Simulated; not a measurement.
Slab: WSeS, a slab with vacuum.

```xyz
6
Lattice="3.2478 0.0000 0.0000 -1.6239 2.8127 0.0000 0.0000 0.0000 22.7734" Properties=species:S:1:pos:R:3 pbc="T T T"
W     0.0000    1.8751   10.2781
W     0.0000    0.0000    3.4285
Se    0.0000    0.0000    8.5902
Se    0.0000    0.0000   11.9647
S     0.0000    1.8751    4.9669
S     0.0000    1.8751    1.8912
```

Below is the output of the program for this cell. Logs are shortened: lines on timing, memory, paths and dates and some standing lists are left out, and cuts for length are marked.

```text
Warning: RAYON_NUM_THREADS=2 ignored (pool sized by the plan → 2); use --threads N
Engine: dft, aarch64-unknown-linux-gnu
Pseudopotentials: kind: paw
Pseudopotential: W, paw, valence charge 14, recommended cutoff 420 eV (normal), W.paw
Pseudopotential: Se, paw, valence charge 16, recommended cutoff 420 eV (normal), Se.paw
Pseudopotential: S, paw, valence charge 6, recommended cutoff 420 eV (normal), S.paw
Functional definition: RPBE
  parameter kappa = 0.804
  parameter beta = 0.06672455060314922
  exchange = rpbe_x(kappa = kappa, mu = beta*pi^2/3)
  correlation = pbe_c(beta = beta)
Crystal: 6 atoms, lattice volume = 208.039 Å³
Basis set: ecut = 420 eV, 4157 PW (Γ), exchange–correlation on 48×48×320 points (8 copies of the dense FFT grid, shifted against one another)
Bands: 44, of which v1, the nominal top of the filled ones, is band 36 counted from 1 (35 counted from 0)
Symmetry: 6 space group operations
Space group: P3m1 (ITA 156), of the structure as read, at distance tolerance 5.9e-5 Å
k-points: 16 of 98 (time reversal used)
Non-local potential: W, projectors of the file, l = 0: 3, l = 1: 2, l = 2: 2, l = 3: 1
Non-local potential: Se, projectors of the file, l = 0: 2, l = 1: 2, l = 2: 3, l = 3: 1
[... 177 lines left out ...]
  atom   1  W     -0.00000000    -0.00000000     0.00007432
  atom   2  W     -0.00000000     0.00000000    -0.00000652
  atom   3  Se    -0.00000000     0.00000000     0.00060839
  atom   4  Se     0.00000000     0.00000000    -0.00045336
  atom   5  S      0.00000000     0.00000000    -0.00040736
  atom   6  S      0.00000000     0.00000000     0.00018367
  max |Σ_I F_I| component: 8.58e-7 eV/Å
--- Stress (GPa, compression-positive) ---
       -0.002501      -0.000000       0.000000
       -0.000000      -0.002501      -0.000000
        0.000000      -0.000000      -0.000640
  P = ⅓ Tr σ = -0.0019 GPa (-0.019 kbar)
--- Band table (eV; the first three rows and the last of 16) ---
  k-point 0: bands = ["-70.8866", "-69.9867", "-43.5149", "-43.5149", "-43.5144", "-43.5144", "-43.4835", "-43.4835", "-43.4825", "-43.4825", "-43.4709", "-43.4692", "-35.0895", "-35.0277", "-35.0277", "-34.2686", "-34.1214", "-34.1214", "-11.2405", "-10.7570", "-9.6283", "-9.5754", "-2.7777", "-2.2362", "0.2661", "0.2661", "1.4070", "1.4399", "1.4399", "1.6831", "1.8223", "1.8223", "2.9371", "2.9371", "3.4290", "3.5298", "5.8971", "5.8971", "6.1040", "6.1040", "7.0173", "7.0173", "7.1256", "7.1256"]
  k-point 1: bands = ["-70.8866", "-69.9867", "-43.5149", "-43.5149", "-43.5144", "-43.5144", "-43.4835", "-43.4835", "-43.4825", "-43.4825", "-43.4709", "-43.4692", "-35.0895", "-35.0277", "-35.0277", "-34.2686", "-34.1214", "-34.1214", "-11.2405", "-10.7570", "-9.6283", "-9.5754", "-2.7777", "-2.2362", "0.2661", "0.2661", "1.4070", "1.4399", "1.4399", "1.6831", "1.8223", "1.8223", "2.9371", "2.9371", "3.4291", "3.5297", "5.8971", "5.8971", "6.1040", "6.1040", "7.0173", "7.0173", "7.1256", "7.1256"]
  k-point 2: bands = ["-70.8845", "-69.9847", "-43.5148", "-43.5145", "-43.5140", "-43.5135", "-43.4837", "-43.4836", "-43.4830", "-43.4825", "-43.4705", "-43.4688", "-35.0812", "-35.0740", "-35.0386", "-34.2594", "-34.1671", "-34.1321", "-10.9518", "-10.4528", "-9.5292", "-9.4138", "-2.4381", "-1.8458", "-0.4363", "0.4130", "0.5454", "0.9716", "1.0256", "1.1776", "1.9176", "2.1119", "2.4667", "2.7575", "3.1564", "3.4154", "5.6862", "5.8045", "5.8665", "6.2001", "6.4146", "6.5963", "6.7822", "7.4623"]
  k-point 15: bands = ["-70.8748", "-69.9750", "-43.5134", "-43.5126", "-43.5114", "-43.5112", "-43.4852", "-43.4848", "-43.4836", "-43.4835", "-43.4687", "-43.4667", "-35.2242", "-35.1575", "-35.0419", "-34.3149", "-34.2492", "-34.2153", "-9.2458", "-8.9342", "-8.5176", "-8.4052", "-2.1404", "-2.0708", "-1.4553", "-1.2169", "-0.8310", "-0.4219", "-0.0089", "0.0402", "0.3813", "0.5947", "1.2141", "1.7066", "2.9272", "3.7968", "5.0701", "6.0150", "6.6799", "6.7322", "6.8188", "7.2353", "8.1520", "8.8158"]
--- Relaxed structure (8 steps of the walk, 8 accepted, 1 SCFs on fresh bases) ---
  F+E_penalty+E_count = -33560.46008153 eV   max|allowed force component| = 6.085e-4 eV/Å   (the final SCF, on the basis selected at the relaxed cell)
  cell:  # Å, volume = 221.1313 Å³
    - [3.2758309839547097, 2.911628713580183e-11, 1.6890358538748442e-33]
    - [-1.6379154920025705, 2.836952850594394, -1.0839962302839608e-32]
    - [1.184330832952805e-32, -8.092927358510834e-32, 23.794501042218087]
  atoms:
    - { symbol: W, position: [0.3333333333333333, 0.6666666666666666, 0.4789974537786619] }
    - { symbol: W, position: [-1.4099108726584804e-32, -3.700743415524894e-17, 0.12287040105106276] }
    - { symbol: Se, position: [1.2555502690088679e-33, -3.700743415524894e-17, 0.4073080056972281] }
    - { symbol: Se, position: [1.2026705580963569e-32, -3.7007434155248937e-17, 0.5506855081546288] }
    - { symbol: S, position: [0.3333333333333333, 0.6666666666666666, 0.18804947970120842] }
    - { symbol: S, position: [0.3333333333333333, 0.6666666666666666, 0.05769314161721018] }
```

Question: What input gives this log?

Answer: Relaxation of cell and atoms with RPBE, no spin polarisation. The files as run (others can give the same):

input.yaml
```yaml
crystal:
  lattice:
    - [3.2478306547, 0.0, 0.0]
    - [-1.6239153274, 2.8127038542, 0.0]
    - [0.0, 0.0, 22.77338267]
  atoms:
    - { symbol: W, position: [0.3333333333, 0.6666666667, 0.4513228] }
    - { symbol: W, position: [0.0, 0.0, 0.15054715] }
    - { symbol: Se, position: [0.0, 0.0, 0.37720394] }
    - { symbol: Se, position: [0.0, 0.0, 0.52538137] }
    - { symbol: S, position: [0.3333333333, 0.6666666667, 0.21810246] }
    - { symbol: S, position: [0.3333333333, 0.6666666667, 0.08304627] }
hamiltonian:
  xc: rpbe
  pseudopotentials: { kind: paw }
kpoints:
  mp_grid: { grid: [7, 7, 2] }
scf:
  occupations: { method: fermi_dirac, width: 0.05 }
output:
  forces: true
  stress: true
  eigenvalues: true
relax:
  f_tol: 0.01
  max_steps: 40
  cell: { stress_tol: 0.05 }
```

Potentials or basis: built-in PAW.
The run is started by
```bash
$ dft run input.yaml --threads 2 --pin off --max-ram 5632MiB --backend cpu --events-out ev --progress --plain --runs-dir out
```

Caveat: odd divisions of the mesh miss points on the zone boundary, where band edges often lie, so the gap on the mesh can be too wide; the plane-wave basis is chosen anew once the cell has moved, so the energies of steps on either side of that aren't comparable; spin-orbit coupling is left out, which moves the levels of the heavy elements; the PAW data sets come from PBE, with cores solved anew for the run's functional, which leaves a small shift of forces and pressure.

Cost: the RPBE cell relaxation behind this (6 atoms in its input) took 81 s (wall time) on 2 threads of Arm Neoverse V1, with a peak memory of 0.6 GiB. The host was shared with other jobs. The program was a development build.
